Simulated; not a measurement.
# YOF: convergence and cost

An exercise on one series of results from a longer session: the logs are not shown, and one member is left open.

Program: an electronic-structure code. Level of theory: DFT PBE, scalar-relativistic, plane waves, PAW for the base; runs at other levels say so in their headings and inputs. These are calculated values, not measurements.

1 further run of the same task is left out (set aside as unsound or not needed).

## The system as given

The structure is trigonal, space group R-3m (No. 166). Conventional cell: a = 3.797 Å, b = 3.797 Å, c = 18.890 Å, α = 90.00°, β = 90.00°, γ = 120.00°. Around Y (site symmetry 3m) lie 4 O at 2.24 to 2.35 Å and 4 F at 2.41 to 2.47 Å. Around O (site symmetry 3m) lie 4 Y at 2.24 to 2.35 Å. F (site symmetry 3m) has 4 Y at 2.41 to 2.47 Å as nearest neighbours.

Structure file:

```
Y O F
1.0
     1.89850    1.09610    6.29667
    -1.89850    1.09610    6.29667
     0.00000   -2.19220    6.29667
Y O F
2 2 2
Cartesian
  0.0000 0.0000 4.5563
  0.0000 0.0000 14.3337
  0.0000 0.0000 2.2101
  0.0000 0.0000 16.6799
  0.0000 0.0000 7.0271
  0.0000 0.0000 11.8629
```

The structure comes from the Crystallography Open Database; it is used as listed.

## The base input

Contents of input.yaml:

```yaml
crystal:
  lattice:
    - [1.8985003338, 1.0960996788, 6.29667]
    - [-1.8985003338, 1.0960996788, 6.29667]
    - [0.0, -2.1921993576, 6.29667]
  atoms:
    - { symbol: "Y", position: [0.2412, 0.2412, 0.2412] }
    - { symbol: "Y", position: [0.7588, 0.7588, 0.7588] }
    - { symbol: O, position: [0.117, 0.117, 0.117] }
    - { symbol: O, position: [0.883, 0.883, 0.883] }
    - { symbol: F, position: [0.372, 0.372, 0.372] }
    - { symbol: F, position: [0.628, 0.628, 0.628] }
basis:
  ecutwfc: 420
kpoints:
  mp_grid: { grid: [6, 6, 6] }
hamiltonian:
  xc: pbe
scf:
  occupations: { method: gaussian, width: 0.02 }
output:
  forces: true
  stress: true
  eigenvalues: true
  populations: true
  write_density: true
  write_potential: true
  elf: true
  volumetric_format: npy
```

It was run beforehand and gave: -1743.5924 eV/atom at zero smearing, pressure 3.34 GPa, largest force 1.000 eV/Å, gap on the mesh 4.91 eV, in 7 SCF cycles and 5.3 s.

The first run:

Contents of input.yaml:

```yaml
crystal:
  lattice:
    - [1.8985003338, 1.0960996788, 6.29667]
    - [-1.8985003338, 1.0960996788, 6.29667]
    - [0.0, -2.1921993576, 6.29667]
  atoms:
    - { symbol: "Y", position: [0.2412, 0.2412, 0.2412] }
    - { symbol: "Y", position: [0.7588, 0.7588, 0.7588] }
    - { symbol: O, position: [0.117, 0.117, 0.117] }
    - { symbol: O, position: [0.883, 0.883, 0.883] }
    - { symbol: F, position: [0.372, 0.372, 0.372] }
    - { symbol: F, position: [0.628, 0.628, 0.628] }
basis:
  ecutwfc: 420
kpoints:
  mp_grid: { grid: [6, 6, 6] }
hamiltonian:
  xc: lda
scf:
  occupations: { method: gaussian, width: 0.02 }
output:
  forces: true
  stress: true
  eigenvalues: true
relax:
  adjacent_minimum: "off"
  f_tol: 0.01
  max_steps: 60
  cell: { stress_tol: 0.05 }
```

Launch:

```sh
> dft run input.yaml --threads 1 --pin off --max-ram 2560MiB --backend cpu --events-out ev --progress --plain --runs-dir out
```

Among the steps run: Relaxing with functional LDA; Relaxing with functional PBEsol; Relaxation, functional: PBE; Relaxing with functional r2SCAN.

One of the session's tables, all rows but one given; the rest of the session is left out.

It belongs to the step «What the functional of a full relaxation changes». 

| functional | a (Å) | c (Å) | volume (Å³/atom) | gap on the mesh (eV) |
| --- | --- | --- | --- | --- |
| LDA | ? | ? | ? | ? |
| PBEsol | 3.774 | 18.823 | 12.90 | 4.96 |
| PBE | 3.820 | 19.103 | 13.41 | 4.98 |
| r2SCAN | 3.797 | 18.908 | 13.11 | 5.49 |

**Question.** Estimate the row for LDA.

As computed: a (Å): 3.738; c (Å): 18.575; volume (Å³/atom): 12.49; gap on the mesh (eV): 4.96. In the column «a (Å)» it is the lowest.

Caveats from the session: The reported cell holds thermal expansion and zero-point motion, which these runs lack, so a slightly small volume is expected.

Wall-clock times with 6 atoms in the input, where recorded: PBE single point, 6 s; PBEsol cell relaxation, 32 s; LDA cell relaxation, 38 s; PBE cell relaxation, 47 s; r2SCAN cell relaxation, 77 s. They ran on one thread of Arm Neoverse V2 or Intel Xeon at 2.7 GHz. Each time covers all that its run computed. The hosts were shared, and the program was a development build.
